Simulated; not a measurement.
# ZrC: the effect of functional

The system is ZrC.

```
Zr C
1.0
     0.00000    2.38066    2.38066
     2.38066    0.00000    2.38066
     2.38066    2.38066    0.00000
Zr C
1 1
Direct
  0.50000 0.50000 0.50000
  0.00000 0.00000 0.00000
```

The cell isn't the ideal one: volume scaled by 1.02.

Alike in all runs:

| Property | Result |
| --- | --- |
| Program | unnamed code |
| Task | single point |
| Potentials or basis | all-electron LAPW, scalar-relativistic |
| Basis error allowed | 0.001 eV/atom |
| k mesh | 10 × 10 × 10 |
| Occupations | fermi-dirac, width 0.05 eV |
| Spin | no spin polarisation |

```tsv
functional	cutoff	pressure (GPa)
LDA	250 eV (chosen from the basis error)	?
PBEsol	251 eV (chosen from the basis error)	-12.3
r2SCAN	251 eV (chosen from the basis error)	-6.7
```

**Question.** What does the run with functional LDA give?

**Answer.** Pressure -16.1 GPa.

Time and hardware: 3 timed runs behind this (inputs of 2 atoms) took 12 to 14 s of wall time each, on one thread of AMD EPYC 7R43 (Zen 3). The hosts were shared, and the program was a development build.
